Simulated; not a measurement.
# Sn3Pt2, settings compared

The input file (plane waves):

```yaml
crystal:
  lattice:
    - [2.186664, 3.78741, 0.0]
    - [-2.186664, 3.78741, 0.0]
    - [0.0, 0.0, 13.077606]
  atoms:
    - { symbol: Sn, position: [0.0, 0.0, 0.25] }
    - { symbol: Sn, position: [0.0, 0.0, 0.75] }
    - { symbol: Pt, position: [0.3333, 0.3334, 0.143] }
    - { symbol: Pt, position: [0.6666, 0.6667, 0.643] }
    - { symbol: Pt, position: [0.3333, 0.3334, 0.357] }
    - { symbol: Pt, position: [0.6667, 0.6667, 0.857] }
    - { symbol: Sn, position: [0.3333, 0.3334, 0.93] }
    - { symbol: Sn, position: [0.6666, 0.6667, 0.43] }
    - { symbol: Sn, position: [0.3333, 0.3334, 0.57] }
    - { symbol: Sn, position: [0.6667, 0.6667, 0.07] }
  symmetry: { tolerance: 0.0003 }
kpoints:
  mp_grid: { grid: [5, 5, 2], shift: [0, 0, 0] }
magnetization:
  spin_polarized: false
scf:
  occupations: { method: fermi_dirac, width: 0.0614 }
hamiltonian:
  pseudopotentials: { kind: paw }
  xc: r2scan
basis:
  ecutwfc: 500
output:
  forces: true
  stress: true
  eigenvalues: true
  write_density: true
  write_potential: true
  elf: true
  volumetric_format: npy
```

Run with:

```bash
dft run input.yaml --threads 1 --pin off --max-ram 2560MiB --backend cpu --events-out ev --progress --plain --runs-dir out
```

Origin of the cell: a database entry, scaled a little.

Output of this run (shortened):

```
Warning: the atoms were moved onto the symmetric positions of the space group found under crystal.symmetry.tolerance 3.0e-4 (fractional; no operation is sought that the atoms, as they stand i […]
Pseudopotentials: kind: paw
Pseudopotential: Sn, paw, valence charge 14, recommended cutoff 500 eV (meta_gga), Sn.paw
Pseudopotential: Pt, paw, valence charge 18, recommended cutoff 500 eV (meta_gga), Pt.paw
Functional definition: r2SCAN
  exchange = r2scan_x(k0 = k0, k1 = k1, a1 = a1)
  correlation = r2scan_c
Crystal: 10 atoms, lattice volume = 216.612 Å³
Basis set: ecut = 500 eV, 5465 PW (Γ), exchange–correlation on 128×128×384 points (64 copies of the dense FFT grid, shifted against one another)
Bands: 94, of which v1, the nominal top of the filled ones, is band 78 counted from 1 (77 counted from 0)
Symmetry: 24 space group operations
[… 8 lines left out …]
Initial density: superposition of atomic densities (neutral atoms: chi_scale 0, normalization atom), corrected by the library's trained network
Functional: x = r2scan, c = r2scan; τ floored in thin density (d = 2e-4 eV/Å³)
SCF iter   1: F=—  HF=-86384.067339 eV  Δρ=1.08e-2  dr2=3.67e-1  dr2_τ=9.22e-2  defer=16
SCF iter   2: F=—  HF=-86384.071205 eV  Δρ=5.18e-3  dr2=4.55e-2  dr2_τ=2.47e-2  defer=80
SCF iter   3: F=—  HF=-86384.064853 eV  Δρ=1.72e-3  dr2=8.76e-3  dr2_τ=5.46e-4  defer=80
SCF iter   4: F=—  HF=-86384.063710 eV  Δρ=5.28e-4  dr2=1.13e-3  dr2_τ=1.97e-5  defer=80
SCF iter   5: F=—  HF=-86384.063572 eV  Δρ=1.27e-4  dr2=5.28e-5  dr2_τ=4.83e-6  defer=80
SCF iter   6: F=—  HF=-86384.063902 eV  Δρ=2.60e-5  dr2=7.09e-7  dr2_τ=1.22e-7  defer=80
SCF iter   7: F=—  HF=-86384.063904 eV  Δρ=8.47e-6  dr2=1.46e-7  dr2_τ=7.24e-9
SCF iter   8: F=-86384.063904 eV  HF=-86384.063904 eV  Δρ=1.71e-6  dr2=7.62e-9  dr2_τ=2.63e-10
SCF 1 converged in 8 iterations: F = -86384.063904 eV  dr2 = 7.62e-9
SCF converged after 8 iterations
Free energy (F): -86384.063904 eV
Harris-Foulkes:  -86384.063904 eV  (|F-HF|=6.40e-10)
Internal energy: -86383.990919 eV  (E = F + TS)
E sigma→0 (E₀):  -86384.027412 eV
Entropy (-TS):   -0.072984 eV (-7.298 meV/atom)
Fermi energy:    14.607253 eV
--- Per-component energies (eV) ---
  E_band       = -1458.195518
  E_kinetic    = 3680.306980
  E_local      = -13301.946332  (includes V_loc(G=0)·N_el)
  E_nonlocal   = 611.204294
  E_hartree    = 6404.601382
  E_xc         = -3249.462552
  E_vxc        = -1982.315469  (∫ρ·V_xc dr)
  E_paw        = -62892.708609  (= ΣΔE_a)
  E_vpaw       = -3402.390876  (= ΣTr[D̂ρ^β])
  E_aug_tail   = 0.000608  (compensation charges beyond the density's cutoff)
  E_vtau       = 127.742820  (kinetic-family band-sum trace: ∫τ·v_τ [+ j·A + Jᵃ·Aᵃ] dr)
  E_ewald      = -17639.472632
  E_core_change = 3.485941  (= ΣΔE_core)
  E_smearing   = -0.072984  (= −TS)
  Σ components = -86384.063904   (vs F -86384.063904, Δ=0.00e0)
--- Forces (eV/Å), atoms counted from 1 ---
  atom   1  Sn    -0.000000    -0.000000     0.000000
[… 4 lines left out …]
  atom   6  Pt    -0.000000     0.000000     0.011831
  atom   7  Sn     0.000000     0.000000    -0.199233
  atom   8  Sn    -0.000000    -0.000000    -0.199233
  atom   9  Sn     0.000000     0.000000     0.199233
  atom  10  Sn    -0.000000    -0.000000     0.199233
  max |Σ_I F_I| component: 6.94e-18 eV/Å
--- Stress (GPa, compression-positive) ---
       -0.546446       0.000000       0.000000
        0.000000      -0.546446       0.000000
        0.000000       0.000000      -0.380505
  P = ⅓ Tr σ = -0.4911 GPa (-4.911 kbar)
```

The same input was run again with these changes:

1. `total_charge` default → -1
2. `basis.ecutwfc` 500 → "600 eV"; `scf.occupations.method` fermi_dirac → gaussian; `scf.occupations.width` 0.0614 → 0.05
3. `scf.lower_state_search` default → light; `scf.occupations.method` fermi_dirac → cold; `scf.occupations.width` 0.0614 → 0.01
4. `magnetization` { spin_polarized: false } → { spin_polarized: true } (starts: random); `crystal.symmetry` { tolerance: 0.0003 } → { detect: false }; typed moments: Sn1 -0.5, Sn2 -4, Pt3 -2, Pt4 -1, Pt5 -2, Pt6 -0.5, Sn7 1, Sn8 4, Sn9 4, Sn10 -1

```
 run          end  SCF iterations  P (GPa)  max force component (eV/Å)  gap on mesh (eV)  moment (μB)  ΔE(σ→0) (meV/atom)
base    converged               8    -0.49                       0.199              none            –                   0
   1    converged               8        –                       0.208              none            –                   –
   2    converged               9    -0.69                       0.187              none            –                0.72
   3    converged              10    -0.87                       0.212              none            –                1.23
   4  cut by time              20        –                           –                 –            –                   –
```

Energies are compared only where functional, datasets, charge and starting cell are the same.

Caveats of the base run: no moments, though an odd count or open d shells may carry them; no spin-orbit coupling, though heavy elements are present; the k mesh is coarse if the cell is a metal.

Run 1: charged cell with a uniform background, whose pressure depends on convention.

Time of the base run: 24 s on 1 thread of Intel(R) Xeon(R) 6975P-C (Granite Rapids), with other jobs on the host, peak memory 0.98 GiB, from the program's own first density.
